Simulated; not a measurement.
Input of a run:

Contents of input.yaml:

```yaml
crystal:
  lattice:
    - [0.0, 2.849, 2.849]
    - [2.849, 0.0, 2.849]
    - [2.849, 2.849, 0.0]
  atoms:
    - { symbol: Yb, position: [0.0, 0.0, 0.0], spin: 1.0 }
    - { symbol: As, position: [0.5, 0.5, 0.5] }
hamiltonian:
  xc: pbe
  pseudopotentials: { kind: paw }
magnetization:
  spin_polarized: true
kpoints:
  mp_grid: { grid: [6, 6, 6] }
scf:
  occupations: { method: fermi_dirac, width: 0.05 }
phonons:
  method: dfpt
  qmesh: [2, 2, 2]
  temperatures: { t_max: 1000, t_step: 100 }
  qpath:
    path:
      - [[0.0, 0.0, 0.0], [0.5, 0.0, 0.5], [0.5, 0.25, 0.75], [0.375, 0.375, 0.75], [0.0, 0.0, 0.0], [0.5, 0.5, 0.5], [0.625, 0.25, 0.625], [0.5, 0.25, 0.75], [0.5, 0.5, 0.5], [0.375, 0.375, 0.75]]
      - [[0.625, 0.25, 0.625], [0.5, 0.0, 0.5]]
    npoints: 8
```

Potentials or basis: built-in PAW.

Command:

```sh
$ dft run input.yaml --threads 2 --pin off --max-ram 5632MiB --backend cpu --events-out ev --progress --plain --runs-dir out
```

(1) Predict the highest phonon frequency.

(2) Estimate the band gap on the k mesh.

(3) Estimate the net moment.

Results:

(1) 187 cm⁻¹.

(2) none (metal or under the smearing width).

(3) 0.00 μB per cell.

Caveat: spin-orbit coupling is left out, which moves the levels of the heavy elements; the q mesh is small, so phonon branches between its points and thermal values are rough; without U or exact exchange the f levels are misplaced, which can close gaps and shift moments and volumes.

Time and hardware: the PBE phonon run behind this took 47 s of wall time on 2 threads of Arm Neoverse V2, with a peak memory of 0.82 GiB. The host was shared, and the program was a development build.
